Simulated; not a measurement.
## Equilibrium volume of CuPd by functional

```xyz
2
Lattice="2.9880 0.0000 0.0000 0.0000 2.9880 0.0000 0.0000 0.0000 2.9880" Properties=species:S:1:pos:R:3 pbc="T T T"
Cu    0.0000    0.0000    0.0000
Pd    1.4940    1.4940    1.4940
```

The cell is COD entry 9008813, as deposited and not checked against the literature; nothing was relaxed.

Spin polarisation is left out, and whether a magnetic state lies lower isn't shown here.

All-electron LAPW, scalar-relativistic.

Sampling and basis: a Γ-centred 14×14×14 k mesh, Fermi–Dirac smearing of 0.03 eV, basis error target 1 meV/atom, no spin polarisation.

With PBE, a Birch–Murnaghan fit over five volumes gives V0 = 13.69 Å³/atom, B0 = 154.3 GPa and B0′ = 5.14. At the listed cell (13.34 Å³/atom) the functionals give these pressures:

```json
{"functional": "PBE", "P (GPa)": "4.35"}
{"functional": "LDA", "P (GPa)": "-10.47"}
{"functional": "PBEsol", "P (GPa)": "-4.59"}
{"functional": "r²SCAN", "P (GPa)": "-1.39"}
```

Taking the stiffness at this cell, B = B0 + B0′P = 176.7 GPa, to hold for all functionals, estimate each one's zero-pressure volume for this shape.

Murnaghan's form from the cell, V0 = V (1 − B0′P/B)^(−1/B0′), gives LDA 12.67, PBEsol 13.02, r²SCAN 13.24 Å³/atom, against 13.69 for PBE; in length, LDA -2.6 %, PBEsol -1.7 %, r²SCAN -1.1 % from PBE. Each functional's own stiffness differs, by 20 to 30 % at times, and the shifts of volume are uncertain by as much.

A second PBEsol run at V/V(cell) = 0.96 gives 2.69 GPa. Use both PBEsol points to improve its estimate.

The mean modulus over that step is −ΔP/Δln V = 178 GPa. A Murnaghan curve with the same B0′ through both points has B0 = 184 GPa and V0 = 12.99 Å³/atom, which replaces the first estimate of 13.02.

A second r²SCAN run at V/V(cell) = 0.96 gives 6.13 GPa. Use both r²SCAN points to improve its estimate.

The mean modulus over that step is −ΔP/Δln V = 184 GPa. A Murnaghan curve with the same B0′ through both points has B0 = 173 GPa and V0 = 13.23 Å³/atom, which confirms the first estimate of 13.24.

Time and hardware: 10 timed runs behind this (inputs of 2 atoms) took 17 to 25 s of wall time each (median 20 s), on one thread (processor not recorded). The program was a development build.
